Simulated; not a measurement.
# LaS: the effect of Hubbard term

Crystal: LaS.

```xyz
2
Lattice="0.0000 2.9270 2.9270 2.9270 0.0000 2.9270 2.9270 2.9270 0.0000" Properties=species:S:1:pos:R:3 pbc="T T T"
La    0.0000    0.0000    0.0000
S     2.9270    2.9270    2.9270
```

Alike in all runs:

* Program: an electronic-structure code
* Task: density of states
* Functional: PBEsol
* Potentials or basis: all-electron LAPW, scalar-relativistic
* Cutoff: 168 eV (chosen from the basis error)
* Basis error allowed: 0.001 eV/atom
* k mesh: 8 × 8 × 8
* Occupations: fermi-dirac, width 0.05 eV
* Spin: no spin polarisation

| Hubbard term | pressure (GPa) |
| --- | --- |
| none | -2.0 |
| La f U = 2 eV | -1.6 |
| La f U = 4 eV | ? |
| La f U = 6 eV | -0.4 |
| La f U = 8 eV | 0.1 |

Question: What does the run with Hubbard term La f U = 4 eV give?

Answer: Pressure -1.0 GPa.

Worked out: A straight line through the other rows of the pressure, of slope 0.27 GPa per eV, gives -1.0 GPa, against the run's -1.0.

Caveats: U is the effective U less J, on atomic orbitals that reach past the spheres (some runs); U without spin polarisation on a metal has little footing (some runs).

Cost: 5 timed runs behind this (inputs of 2 atoms) needed 4.7 to 7.3 s of wall time each (median 6.2 s), on 2 threads of Arm Neoverse V1. Launch command: `dft run input.yaml --threads 2 --pin off --max-ram 6144MiB --backend cpu --events-out ev --progress --plain --runs-dir out`. The hosts were shared with other jobs. The program was a development build.
